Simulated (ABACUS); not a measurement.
The system is SrCoO3.

```xyz
5
Lattice="3.8289 0.0000 0.0000 0.0000 3.8289 0.0000 0.0000 0.0000 3.8289" Properties=species:S:1:pos:R:3 pbc="T T T"
Sr    0.0000    0.0000    0.0000
Co    1.9144    1.9144    1.9144
O     1.9144    0.0000    1.9144
O     0.0000    1.9144    1.9144
O     1.9144    1.9144    0.0000
```

| Property | Result |
| --- | --- |
| Program | ABACUS 3.10.1 |
| Task | single point |
| Functional | PBE |
| Potentials or basis | PseudoDojo NC SR 0.4.1 PBE standard |
| Cutoff | 1320 eV |
| Density cutoff | 5279 eV |
| Basis | plane waves |
| k mesh | 7 × 7 × 7 |
| Occupations | fermi-dirac, width 0.05 eV |
| Spin | collinear spin, ferromagnetic start |
| Starting moments | [0.0, 2.0, 0.0, 0.0, 0.0] μB |

On this cell: pressure 0.7 GPa; largest force zero by symmetry; net moment 2.83 μB per cell; band gap on the k mesh none (metal or under the smearing width).

The same run follows on a disturbed copy (atoms moved at random, drawn with an rms of 0.05 Å):

```
Sr Co O
1.0
     3.82890    0.00000    0.00000
     0.00000    3.82890    0.00000
     0.00000    0.00000    3.82890
Sr Co O
1 1 3
Direct
  0.00420 0.00152 0.98988
  0.50258 0.49750 0.49608
  0.50950 0.99722 0.50713
  0.99264 0.51312 0.48982
  0.49807 0.49659 0.99971
```

Question: What changes?

Answer: The energy (extrapolated to zero smearing) moves by +4.9 meV/atom; pressure 1.0 GPa; largest force 0.562 eV/Å; net moment 2.82 μB per cell; band gap on the k mesh none (metal or under the smearing width).

Forces in eV/Å, atoms in the order of the input:
```
Sr  -0.043 -0.031  0.119
Co  -0.114  0.035 -0.012
O   -0.246  0.249 -0.113
O    0.498 -0.235  0.111
O   -0.095 -0.018 -0.105
```

Stress tensor (GPa, compression positive):
```
 1.21 -0.08  0.03
-0.08  0.88  0.06
 0.03  0.06  0.81
```

Caveats: a cell with one magnetic atom can't hold antiferromagnetic order, which such compounds often take; semilocal functionals often make such compounds metallic where correlation or magnetic order opens a gap, which also shifts bond lengths.

Run times: of two timed runs behind this (PBE single point; inputs of 5 atoms), the shorter took 33 s of wall time and the longer 3.7 min, on 4 MPI ranks of Intel Xeon Platinum 8559C (Emerald Rapids). Launch command: `OMP_NUM_THREADS=1 mpirun -np 4 abacus > log`. The hosts were shared with other jobs.
